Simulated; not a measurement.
# NbMoW (Fmm2): further runs

Runs on NbMoW. Level: PBEsol. Tasks: relaxation of cell and atoms.

All numbers are computed with an electronic-structure code; they aren't measurements. Logs are shortened: lines on timing, memory, paths and dates and some standing lists are left out, and cuts for length are marked.

### Step 1. Starting point

Symmetry: Fmm2, No. 42, orthorhombic system. Conventional cell: a = 3.209 Å, b = 4.546 Å, c = 13.616 Å, α = 90.00°, β = 90.00°, γ = 90.00°. Around W (site symmetry mm2) lie 2 Mo at 2.70 Å and 4 W at 2.78 Å and 2 Nb at 2.82 Å. Mo (site symmetry mm2) has 2 W at 2.70 Å and 4 Mo at 2.78 Å and 2 Nb at 2.81 Å as nearest neighbours. Nb (site symmetry mm2) is surrounded by 4 Nb at 2.78 Å and 2 Mo at 2.81 Å and 2 W at 2.82 Å.

The cell comes from a database or a generator and needn't be the stable form of this composition.

### Step 2. Relaxation of cell and atoms, PBEsol, target pressure 5 GPa, at which the enthalpy is minimised

input.yaml

```yaml
crystal:
  lattice:
    - [0.0, 2.27316204, 6.80817098]
    - [1.60428321, 0.0, 6.80817098]
    - [1.60428321, 2.27316204, 0.0]
  atoms:
    - { symbol: W, position: [0.66307042, 0.66307042, 0.33692958] }
    - { symbol: Mo, position: [0.00325105, 0.00325105, 0.99674895] }
    - { symbol: Nb, position: [0.33367754, 0.33367754, 0.66632246] }
hamiltonian:
  xc: pbesol
  pseudopotentials: { kind: paw }
kpoints:
  mp_grid: { grid: [10, 10, 10] }
scf:
  occupations: { method: fermi_dirac, width: 0.05 }
output:
  forces: true
  stress: true
  eigenvalues: true
relax:
  f_tol: 0.01
  max_steps: 40
  cell: { stress_tol: 0.05, p_target: 5.0 }
```

Potentials or basis: built-in PAW.

Command:

```bash
$ dft run input.yaml --threads 2 --pin off --max-ram 5632MiB --backend cpu --events-out ev --progress --plain --runs-dir out
```

What it wrote:

```text
Warning: RAYON_NUM_THREADS=2 ignored (pool sized by the plan → 2); use --threads N
basis.fft_grid_basis auto: the FFT boxes are laid along the combinations [[1, -1, 0], [0, 1, 0], [0, 0, 1]] of the cell's own vectors, 2.782, 6.995 and 2.782 Å long. The dense box has 20×48×20 points. Along the cell's own vectors, as sized, it would have 48×48×20, 2.40 times as many. basis.fft_grid_basis: typed keeps the cell's own vectors: state it where this run's energies or levels are differenced outside the engine with another run's, or held beside a run that keeps those vectors.
Engine: dft, x86_64-unknown-linux-gnu
Pseudopotentials: kind: paw
Pseudopotential: W, paw, valence charge 14, recommended cutoff 420 eV (normal), W.paw
Pseudopotential: Mo, paw, valence charge 14, recommended cutoff 420 eV (normal), Mo.paw
Pseudopotential: Nb, paw, valence charge 13, recommended cutoff 420 eV (normal), Nb.paw
Functional definition: PBEsol
  exchange = pbesol_x
  correlation = pbesol_c
Crystal: 3 atoms, lattice volume = 49.656 Å³
Basis set: ecut = 420 eV, 965 PW (Γ), FFT grids on a1−a2, a2, a3, exchange–correlation on 40×96×40 points (8 copies of the dense FFT grid, shifted against one another)
Bands: 25, of which v1, the nominal top of the filled ones, is band 21 counted from 1 (20 counted from 0)
Symmetry: 4 space group operations
Space group: Fmm2 (ITA 42), of the structure as read, at distance tolerance 3.7e-5 Å
k-points: 171 of 1000 (time reversal used)
Non-local potential: W, projectors of the file, l = 0: 3, l = 1: 2, l = 2: 2, l = 3: 1
Non-local potential: Mo, projectors of the file, l = 0: 3, l = 1: 2, l = 2: 2, l = 3: 1
Non-local potential: Nb, projectors of the file, l = 0: 3, l = 1: 2, l = 2: 2, l = 3: 1
PAW form: soft (Blöchl's): semilocal exchange-correlation on the pseudo side does not see the compensation charge
PAW frozen core: W, regenerated for the run's functional, and the local potential with it (the file was generated under x = pbe(κ = 0.804, μ = 0.2195149727645171), c = pbe(β = 0.06672455060314922))
PAW frozen core: Mo, regenerated for the run's functional, and the local potential with it (the file was generated under x = pbe(κ = 0.804, μ = 0.2195149727645171), c = pbe(β = 0.06672455060314922))
PAW frozen core: Nb, regenerated for the run's functional, and the local potential with it (the file was generated under x = pbe(κ = 0.804, μ = 0.2195149727645171), c = pbe(β = 0.06672455060314922))
PAW one-centre angular grid: W, 590 points (default); XC on 64 Gauss nodes
PAW one-centre angular grid: Mo, 590 points (default); XC on 64 Gauss nodes
PAW one-centre angular grid: Nb, 590 points (default); XC on 64 Gauss nodes
Initial density: superposition of atomic densities (neutral atoms: chi_scale 0, normalization atom), corrected by the library's trained network
Initial wavefunctions: pseudopotential atomic-orbital guess
Functional: x = pbesol(κ = 0.804, μ = 0.12345679012345678), c = pbesol(β = 0.046)
SCF iter   1: F=—  HF=-19649.681651 eV  |F-HF|=—  |Δ(HF+E_count)|=         —  Δρ=7.96e-3  dr2=1.24e-1  ethr=1.77e-3  ⟨swp⟩=5.1  Hψ=17806  notcnv=0
preconditioner: auto → Kerker (q_TF=auto, 2.643 Å⁻¹)  [metal: Δε(μ)=0.000 eV  Ē_g=4.509 eV  σ=0.050 eV  W_gap=0.00  n_scr=12 (ndim 8)  ℏωp=21.7 eV  f_vac=0.000  D(μ)=1.55/eV (n_scr^D=4)]
SCF iter   2: F=—  HF=-19649.673526 eV  |F-HF|=—  |Δ(HF+E_count)|=   8.13e-3  Δρ=3.88e-3  dr2=3.31e-2  ethr=3.03e-4  ⟨swp⟩=1.0  Hψ=5647  notcnv=0
SCF iter   3: F=—  HF=-19649.670610 eV  |F-HF|=—  |Δ(HF+E_count)|=   2.92e-3  Δρ=5.39e-4  dr2=4.00e-4  ethr=8.07e-5  ⟨swp⟩=1.4  Hψ=4391  notcnv=0  defer=1
SCF iter   4: F=—  HF=-19649.670498 eV  |F-HF|=—  |Δ(HF+E_count)|=   1.13e-4  Δρ=1.16e-4  dr2=3.25e-5  ethr=9.75e-7  ⟨swp⟩=2.2  Hψ=5793  notcnv=0  defer=1
SCF iter   5: F=—  HF=-19649.670498 eV  |F-HF|=—  |Δ(HF+E_count)|=   1.30e-7  Δρ=3.32e-5  dr2=1.07e-6  ethr=7.92e-8  ⟨swp⟩=2.1  Hψ=5136  notcnv=0  defer=8
SCF iter   6: F=-19649.670497 eV  HF=-19649.670498 eV  |F-HF|=6.47e-9  |Δ(HF+E_count)|=   1.35e-7  Δρ=4.77e-6  dr2=1.16e-8  ethr=2.44e-10  ⟨swp⟩=5.8  Hψ=17499  notcnv=0
SCF 1 converged in 6 iterations: F = -19649.670497 eV  dr2 = 1.16e-8
relax step   1: F+E_penalty+E_count = -19649.67049750 eV  Δ(F+E_penalty+E_count) = +0.000e0 eV  max|allowed force component| = 1.725e-1 eV/Å  Δτ_max = 0.0000 Å  P = -7.093 GPa  Ω = 49.656 Å³  (6 SCF iters, dr2 threshold 1.00e-7 eV, accepted)
Crystal: 3 atoms, lattice volume = 42.885 Å³
Basis set: ecut = 420 eV, 883 PW (Γ), FFT grids on a1−a2, a2, a3, exchange–correlation on 40×96×40 points (8 copies of the dense FFT grid, shifted against one another)
[... 78 lines left out ...]
SCF iter   6: F=-19649.692428 eV  HF=-19649.692428 eV  |F-HF|=0.00e0  |Δ(HF+E_count)|=  1.09e-11  Δρ=4.53e-8  dr2=1.83e-12  ethr=1.00e-12  ⟨swp⟩=1.0  Hψ=9257  notcnv=0
SCF 7 converged in 6 iterations: F = -19649.692428 eV  dr2 = 1.83e-12
relax step   7: F+E_penalty+E_count = -19649.69242793 eV  Δ(F+E_penalty+E_count) = +1.485e-4 eV  max|allowed force component| = 5.797e-4 eV/Å  Δτ_max = 0.0001 Å  P = +4.989 GPa  Ω = 47.321 Å³  energy of the carried Pulay correction = +5.069e-4 eV  (6 SCF iters, dr2 threshold 1.79e-8 eV, accepted)
Initial wavefunctions: pseudopotential atomic-orbital guess (no wavefunctions were taken with the density)
iter 1 solved again at ethr=7.47e-9 eV; its pass at ethr=3.10e-3 eV (dr2=3.06e-6 eV) is discarded
SCF iter   1: F=—  HF=-19649.691909 eV  |F-HF|=—  |Δ(HF+E_count)|=         —  Δρ=9.06e-5  dr2=5.24e-7  ethr=7.47e-9  ⟨swp⟩=3.6  Hψ=30597  notcnv=0
SCF iter   2: F=—  HF=-19649.691908 eV  |F-HF|=—  |Δ(HF+E_count)|=   8.74e-7  Δρ=4.81e-5  dr2=1.44e-7  ethr=1.28e-9  ⟨swp⟩=1.0  Hψ=4275  notcnv=0
SCF iter   3: F=—  HF=-19649.691908 eV  |F-HF|=—  |Δ(HF+E_count)|=   3.21e-8  Δρ=1.81e-6  dr2=6.60e-10  ethr=3.51e-10  ⟨swp⟩=2.5  Hψ=6478  notcnv=0
iter 4 did not close the SCF: its close was put off for the readings that it lacked (scf_convergence_deferred on its scf_iter line)
SCF iter   4: F=-19649.691908 eV  HF=-19649.691908 eV  |F-HF|=1.46e-11  |Δ(HF+E_count)|=  7.28e-12  Δρ=2.31e-7  dr2=1.68e-11  ethr=1.61e-12  ⟨swp⟩=1.6  Hψ=5604  notcnv=0
iter 5 did not close the SCF: its close was put off for the readings that it lacked (scf_convergence_deferred on its scf_iter line)
SCF iter   5: F=-19649.691908 eV  HF=-19649.691908 eV  |F-HF|=3.64e-12  |Δ(HF+E_count)|=  1.09e-11  Δρ=3.98e-8  dr2=6.62e-13  ethr=1.00e-12  ⟨swp⟩=1.0  Hψ=4275  notcnv=0
iter 6 did not close the SCF: its close was put off for the readings that it lacked (scf_convergence_deferred on its scf_iter line)
SCF iter   6: F=-19649.691908 eV  HF=-19649.691908 eV  |F-HF|=0.00e0  |Δ(HF+E_count)|=    0.00e0  Δρ=5.53e-9  dr2=9.31e-15  ethr=1.00e-12  ⟨swp⟩=1.0  Hψ=4275  notcnv=0
iter 7 did not close the SCF: its close was put off for the readings that it lacked (scf_convergence_deferred on its scf_iter line)
SCF iter   7: F=-19649.691908 eV  HF=-19649.691908 eV  |F-HF|=3.64e-12  |Δ(HF+E_count)|=  3.64e-12  Δρ=1.30e-9  dr2=1.13e-15  ethr=1.00e-12  ⟨swp⟩=1.0  Hψ=4275  notcnv=0
SCF iter   8: F=-19649.691908 eV  HF=-19649.691908 eV  |F-HF|=0.00e0  |Δ(HF+E_count)|=    0.00e0  Δρ=3.45e-10  dr2=4.63e-17  ethr=1.00e-12  ⟨swp⟩=2.6  Hψ=10914  notcnv=0
SCF 8 converged in 8 iterations: F = -19649.691908 eV  dr2 = 4.63e-17
relax step   8: F+E_penalty+E_count = -19649.69190816 eV  Δ(F+E_penalty+E_count) = +5.198e-4 eV  max|allowed force component| = 5.101e-4 eV/Å  Δτ_max = 0.0000 Å  P = +4.990 GPa  Ω = 47.321 Å³  stress off target by 2.77e-2 GPa  SCF on the basis re-selected at this cell (its energy is not comparable with the rows above)  (8 SCF iters)
basis re-selected at this cell: Δ(F+E_penalty+E_count) = +5.198e-4 eV, ΔP = +0.002 GPa vs the last step (what re-selecting the basis moved, of the pressure what is left beyond the Pulay correction that the steps carried, after the strain that the cell walked since its last selection, with what the two solves' SCF thresholds leave and, on support functions, any second-order correction that the steps lacked; it is no measure of the basis error at this ecutwfc). This SCF's stress stands 2.77e-2 GPa from its target on what of the cell is left free (relax.cell.stress_tol is 5.00e-2 GPa) and its largest allowed force component is 5.10e-4 eV/Å (relax.f_tol is 1.00e-2 eV/Å): within both
SCF converged after 8 iterations
Free energy (F): -19649.691908 eV
Harris-Foulkes:  -19649.691908 eV  (|F-HF|=0.00e0)
Internal energy: -19649.680795 eV  (E = F + TS)
E sigma→0 (E₀):  -19649.686351 eV
Entropy (-TS):   -0.011113 eV (-3.704 meV/atom)
Fermi energy:    21.091908 eV
--- Per-component energies (eV) ---
  E_band       = -172.303021
  E_kinetic    = 1291.443833
  E_local      = -2026.606586  (includes V_loc(G=0)·N_el)
  E_nonlocal   = 269.890031
  E_hartree    = 678.493007
  E_xc         = -624.128000
  E_vxc        = -682.311184  (∫ρ·V_xc dr)
  E_paw        = -14598.034369  (= ΣΔE_a)
  E_vpaw       = -381.705113  (= ΣTr[D̂ρ^β])
  E_aug_tail   = -0.000017  (compensation charges beyond the density's cutoff)
  E_ewald      = -4641.358495
  E_core_change = 0.619800  (= ΣΔE_core)
  E_smearing   = -0.011113  (= −TS)
  E_closure    = -0.000000  (closes the sum)
  Σ components = -19649.691908   (vs F -19649.691908, Δ=0.00e0)
--- Forces (eV/Å), atoms counted from 1 ---
  atom   1  W      0.00000000     0.00000000    -0.00022894
  atom   2  Mo     0.00000000     0.00000000     0.00051009
  atom   3  Nb     0.00000000     0.00000000    -0.00028115
  max |Σ_I F_I| component: 5.05e-9 eV/Å
--- Stress (GPa, compression-positive) ---
        4.985661       0.000000       0.000000
        0.000000       4.972319       0.000000
        0.000000       0.000000       5.012162
  P = ⅓ Tr σ = 4.9900 GPa (49.900 kbar)
--- Band table (eV; the first three rows and the last of 171) ---
  k-point 0: bands = ["-52.4729", "-39.5683", "-33.0792", "-16.8490", "-16.3698", "-16.1363", "-13.7031", "-13.2356", "-13.0288", "-9.2402", "-8.5404", "-8.2548", "13.2094", "15.9142", "16.7659", "18.3397", "19.0230", "20.3947", "20.4583", "20.6154", "20.6620", "20.9777", "23.0293", "23.2042", "23.6078"]
  k-point 1: bands = ["-52.4662", "-39.5560", "-33.0597", "-16.8363", "-16.4285", "-16.1816", "-13.6885", "-13.2943", "-13.0741", "-9.2252", "-8.6317", "-8.3202", "13.5731", "16.2379", "17.0819", "18.3829", "19.0710", "19.9807", "20.2578", "20.4481", "20.5796", "20.9229", "22.8469", "23.0476", "23.5010"]
  k-point 2: bands = ["-52.4488", "-39.5235", "-33.0085", "-16.8031", "-16.6376", "-16.2375", "-13.6544", "-13.5095", "-13.1239", "-9.1849", "-8.9590", "-8.3895", "14.5285", "16.9060", "17.6109", "18.4165", "19.0121", "19.4185", "19.6988", "20.0854", "20.2287", "21.8987", "22.6144", "22.8778", "23.3956"]
  k-point 170: bands = ["-52.4729", "-39.5684", "-33.0791", "-16.8557", "-16.3699", "-16.1363", "-13.6860", "-13.2351", "-13.0288", "-9.2555", "-8.5410", "-8.2548", "13.7465", "15.4741", "16.2456", "18.1315", "19.5865", "20.0756", "20.2646", "20.4368", "21.1543", "22.2757", "22.5704", "23.0787", "23.1756"]
--- Relaxed structure (7 steps of the walk, 6 accepted, 1 SCFs on fresh bases) ---
  F+E_penalty+E_count = -19649.69190816 eV   max|allowed force component| = 5.101e-4 eV/Å   (the final SCF, on the basis selected at the relaxed cell)
  cell:  # Å, volume = 47.3211 Å³
    - [0.0, 2.236707221994947, 6.7019960419232225]
    - [1.578379729160988, 0.0, 6.7019960419232225]
    - [1.578379729160988, 2.236707221994947, 0.0]
  atoms:
    - { symbol: W, position: [0.6640254387936493, 0.6640254387936495, 0.3359745612063506] }
    - { symbol: Mo, position: [0.002170436830524292, 0.002170436830524292, 0.9978295631694757] }
    - { symbol: Nb, position: [0.3338031343758264, 0.3338031343758264, 0.6661968656241736] }
```

It took 74 s on 2 threads of Intel Xeon Platinum 8259CL at 2.50GHz (Skylake/Cascade Lake), shared host; peak memory 0.61 GiB.

Results:

```
Free energy                                            : -19649.6919 eV
Relaxed volume                                         : 15.77 Å³/atom
Relaxed cell                                           : a = 7.065 Å, b = 6.885 Å, c = 2.738 Å, α = 82.40°, β = 75.01°, γ = 22.59°
Space group after relaxing (to 0.05 Å)                 : Fmm2 (No. 42)
Energy change on relaxing (the enthalpy is what falls) : -7.1 meV/atom
Ionic steps                                            : 7
Pressure after relaxing                                : 5.0 GPa
Band gap on the k mesh                                 : none (metal or under the smearing width)
```

The path:
| step | energy change (eV) | largest force (eV/Å) | volume (Å³) |
| --- | --- | --- | --- |
| 1 | 0.0000 | 0.1725 | 49.66 |
| 2 | -0.0302 | 0.0640 | 47.66 |
| 3 | -0.0209 | 0.0101 | 47.29 |
| 4 | -0.0218 | 0.0051 | 47.32 |
| 5 | -0.0221 | 0.0010 | 47.33 |
| 6 | -0.0219 | 0.0006 | 47.32 |
| 7 | -0.0214 | 0.0005 | 47.32 |

Final structure:
```
W Mo Nb
1.0
     0.00000    2.23671    6.70200
     1.57838    0.00000    6.70200
     1.57838    2.23671    0.00000
W Mo Nb
1 1 1
Cartesian
  1.5784 2.2367 8.9006
  1.5784 2.2367 0.0291
  1.5784 2.2367 4.4743
```

Caveat: the plane-wave basis is chosen anew once the cell has moved, so the energies of steps on either side of that aren't comparable; the PAW data sets come from PBE, with cores solved anew for the run's functional, which leaves a small shift of forces and pressure. The run has no spin-orbit coupling, so splittings on W are missing.

(Continued in part 2 of 2.)
